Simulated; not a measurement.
ScHO2:

```
CELL_PARAMETERS angstrom
3.40191 0.00000 0.00000
0.60276 3.81033 0.00000
1.04411 0.34345 7.08719
ATOMIC_POSITIONS crystal
Sc 0.43456 0.80680 0.30637
Sc 0.58882 0.18785 0.68356
O 0.95756 0.84786 0.16332
O 0.05860 0.15934 0.84116
O 0.70577 0.70492 0.57230
O 0.28446 0.29203 0.43124
H 0.01992 0.03081 0.97563
H 0.02857 0.47248 0.48693
```

The cell comes from a database or a generator and needn't be the stable form of this composition.

- Program: an electronic-structure code
- Task: single point
- Functional: PBE
- Potentials or basis: built-in PAW
- Cutoff: 420 eV (not typed: the program's choice for these potentials)
- k mesh: 8 × 7 × 4
- Occupations: fermi-dirac, width 0.05 eV
- Spin: no spin polarisation

On this cell: pressure 0.1 GPa; largest force 0.157 eV/Å; band gap on the k mesh 4.49 eV, indirect (least direct gap 4.54 eV).

The same run follows on a disturbed copy (atoms moved at random, drawn with an rms of 0.05 Å):

```xyz
8
Lattice="3.4019 0.0000 0.0000 0.6028 3.8103 0.0000 1.0441 0.3434 7.0872" Properties=species:S:1:pos:R:3 pbc="T T T"
Sc    2.3074    3.1850    2.1623
Sc    2.8108    0.9891    4.8521
O     3.9231    3.2791    1.1568
O     1.2741    0.9015    5.9112
O     3.4021    2.8612    4.0466
O     1.5661    1.2443    3.0435
H     1.1580    0.4670    6.9084
H     0.8335    1.9375    3.4526
```

Q: What does the disturbed cell give?

A: The energy moves by +21.1 meV/atom; pressure 1.0 GPa; largest force 2.470 eV/Å; band gap on the k mesh 4.63 eV, indirect (least direct gap 4.73 eV).

Forces on the atoms (eV/Å):
```
Sc  -0.549 -0.171  0.428
Sc   1.305 -0.389 -1.217
O    0.523  0.288 -0.590
O   -1.624 -0.386  1.820
O   -0.043  0.290  0.197
O    0.023  0.185  0.078
H   -0.011  0.115 -0.454
H    0.377  0.068 -0.263
```

Stress tensor (GPa, compression positive):
```
 4.01  0.16 -3.44
 0.16 -0.99  0.76
-3.44  0.76 -0.08
```

Caveats: odd divisions of the mesh miss points on the zone boundary, where band edges often lie, so the gap on the mesh can be too wide.

A k mesh can miss the band edges.

Two timed runs behind this (PBE single point; inputs of 8 atoms) needed 5.8 s of wall time each, on 4 threads of Arm Neoverse V2. Launch command: `dft run input.yaml --threads 4 --pin off --max-ram 10240MiB --backend cpu --events-out ev --progress --plain --runs-dir out`. The hosts were shared with other jobs. The program was a development build.
